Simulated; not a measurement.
What does the program print for the nuclei with this input?

The cell is a computed structure from the Materials Project (it need not be an observed phase).

```yaml
crystal:
  lattice:
    - [-4.0398260459, 4.0398260459, 4.0398260459]
    - [4.0398260459, -4.0398260459, 4.0398260459]
    - [4.0398260459, 4.0398260459, -4.0398260459]
  atoms:
    - { symbol: La, position: [0.0, 0.0, 0.0] }
    - { symbol: P, position: [0.856333, 0.64142318, 0.49775618] }
    - { symbol: P, position: [0.856333, 0.35857682, 0.21490982] }
    - { symbol: P, position: [0.143667, 0.64142318, 0.78509018] }
    - { symbol: P, position: [0.35857682, 0.50224382, 0.143667] }
    - { symbol: P, position: [0.50224382, 0.143667, 0.35857682] }
    - { symbol: P, position: [0.143667, 0.35857682, 0.50224382] }
    - { symbol: P, position: [0.64142318, 0.78509018, 0.143667] }
    - { symbol: P, position: [0.21490982, 0.856333, 0.35857682] }
    - { symbol: P, position: [0.64142318, 0.49775618, 0.856333] }
    - { symbol: P, position: [0.78509018, 0.143667, 0.64142318] }
    - { symbol: P, position: [0.35857682, 0.21490982, 0.856333] }
    - { symbol: P, position: [0.49775618, 0.856333, 0.64142318] }
    - { symbol: Ru, position: [0.0, 0.0, 0.5] }
    - { symbol: Ru, position: [0.0, 0.5, 0.0] }
    - { symbol: Ru, position: [0.5, 0.0, 0.0] }
    - { symbol: Ru, position: [0.5, 0.5, 0.5] }
kpoints:
  mp_grid: { grid: [6, 6, 6] }
scf:
  occupations: { method: fermi_dirac, width: 0.05 }
hamiltonian:
  xc: pbe
  pseudopotentials: { kind: paw }
output:
  forces: true
  stress: true
  populations: true
  efg:
    quadrupole_moments_barn: { La: 0.206, Ru: 0.079 }
    contact_densities: true
```

```sh
dft run input.yaml --threads 1 --pin off --max-ram 2560MiB --backend cpu --events-out ev --progress --plain --runs-dir out
```

Of the output, the block on the nuclei alone is shown; the set-up, the SCF iterations, energies, forces and stress are cut. One atom of each set with nearly equal values is shown.

```
--- PAW observables at the nuclei: V_zz in 10²¹ V/m², potentials from the cell's mean, atoms counted from 1 ---
  atom   1  La V_zz =    -0.000000   η = 0.0000   by run symmetry: forbidden   C_q = -0.0000 MHz
            electrostatic potential = -9877.449039 V   contact ρ = 2247058.235141 e/Å³
  atom   2  P  V_zz =    -5.404638   η = 0.5683   by run symmetry: allowed
            electrostatic potential = -1499.801221 V   contact ρ = 16022.332791 e/Å³
  atom  14  Ru V_zz =    +6.084937   η = 0.0000   by run symmetry: allowed   C_q = +11.6235 MHz
            electrostatic potential = -6795.506577 V   contact ρ = 719482.805804 e/Å³
```

Hardware: 1 thread of Arm Neoverse N1 (aarch64; 8 cores open to the job, memory cap 2.5 GiB, no GPU), a shared host with a load of 0.2 a core. Wall time 67 s, CPU time 67 s, peak memory 0.76 GiB.

The run finds no gap above 0.1 eV (a metal, or nearly one), so the gradients can move by 10 % or more with the k-mesh. Without spin–orbit coupling (the program notes it for Ru) the gradients can shift by some per cent, and by up to a factor of two, as the program warns. With these PAW files V_zz is typically within 2 to 3 % of all-electron values, but misses above 10 % occur on Ru.
